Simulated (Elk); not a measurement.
An Elk run on YMg with settings drawn from a wide range, so not all are converged; totals and levels move with the basis, and no second program has checked them. Level of theory: Elk 11.2.3 with local patches, DFT, LDA (von Barth-Hedin), all-electron APW+lo, Dirac cores, scalar-relativistic bands. Elk's input is in atomic units.

Command: `OMP_NUM_THREADS=1 elk` The run took about 35 s on 1 thread of a shared machine.

```
tasks
  0
  110
  115

xctype
  5

rgkmax
  7

gmaxvr
  18

lmaxapw
  9

lmaxo
  8

lmaxi
  3

nrmtscf
  1.5

nempty
  12

epspot
  1e-06

epsengy
  1e-05

maxscl
  60

swidth
  0.004

stype
  3

lradstp
  2

mixtype
  1

hmaxvr
  4

tforce
  .false.

lorbcnd
  .true.

sppath
  './'

avec
  7.19716671756 0.00000000000 0.00000000000
  0.00000000000 7.19716671756 0.00000000000
  0.00000000000 0.00000000000 7.19716671756

atoms
  2
  'Y.in'
  1
  0.000000000000 0.000000000000 0.000000000000   0.000 0.000 0.000
  'Mg.in'
  1
  0.500000000000 0.500000000000 0.500000000000   0.000 0.000 0.000

ngridk
  5 5 5
```

Muffin-tin radii in the species files: Y 2.47, Mg 2.09 bohr.

Structure from Materials Project entry mp-615 (possibly hypothetical), not relaxed further.

Spin polarisation is left out, and whether a magnetic state lies lower isn't shown here.

What does the run give?

It converged; total energy -3582.3214 Ha, charge error 0.0000 e; sphere charges Y1 36.53, Mg2 10.41 e; gap none; Y1 core levels 1s 16829.8, 2s 2301.9, 2p1/2 2102.4, 2p3/2 2025.8, 3s 362.4, 3p1/2 289.0, 3p3/2 277.0, 3d3/2 147.3, 3d5/2 145.2 eV below the Fermi level; 21 SCF iterations.
